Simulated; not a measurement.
This GeS structure is the end of a relaxation. The cell was found from a structure generator's guess, not taken from experiment.

Method: DFT PBE, scalar-relativistic, plane waves, PAW. Cutoff 420 eV, Γ-centred mesh, Gaussian smearing, no spin polarisation.

```yaml
crystal:
  lattice:
    - [2.90038, 0.00000, 0.00000]
    - [-1.45019, 2.51180, 0.00000]
    - [0.00000, 0.00000, 5.11322]
  atoms:
    - { symbol: Ge, position: [0.00000, 0.00000, 0.00000] }
    - { symbol: S, position: [0.00000, 0.00000, 0.50000] }
```

Formation energies are uncorrected and refer to the elements' standard structures at the same level.

(1) Find its symmetry and describe it.

(2) What is its formation energy per atom?

(3) Is it a metal?

Answers

(1) P6/mmm (No. 191). Conventional cell: a = 2.900 Å, c = 5.113 Å. Around Ge lie 2 S at 2.56 Å and 6 Ge at 2.90 Å; S is surrounded by 2 Ge at 2.56 Å and 6 S at 2.90 Å.

(2) +0.43 eV/atom. A positive value: parting into the elements would lower its energy.

(3) Yes, bands cross the Fermi level on the 24×24×12 mesh.

The last run used a 24×24×12 mesh (in the run's order of axes) for its 2-atom cell and Gaussian smearing of 0.10 eV. The reference form of S is held partly by dispersion forces, which this level lacks. Symmetry constrained the relaxation, so the result can be a saddle point. Another cell of GeS relaxed alike, in Pnma (a cell as deposited in COD), lies 0.70 eV/atom lower, so this cell isn't the stable form at this level.

Wall time of the runs, where recorded: PBE single point (2 atoms), 0.43 s; PBE cell relaxation (3 runs, 2 to 8 atoms), 3.1 to 26 s each. They ran on one thread of AMD EPYC 9R45 (Zen 5). Launch command: `dft run input.yaml --threads 1 --pin off --max-ram 2560MiB --backend cpu --events-out ev --progress --plain --runs-dir out`. The times give a sense of scale, and aren't a controlled comparison. The hosts were shared, and the program was a development build.
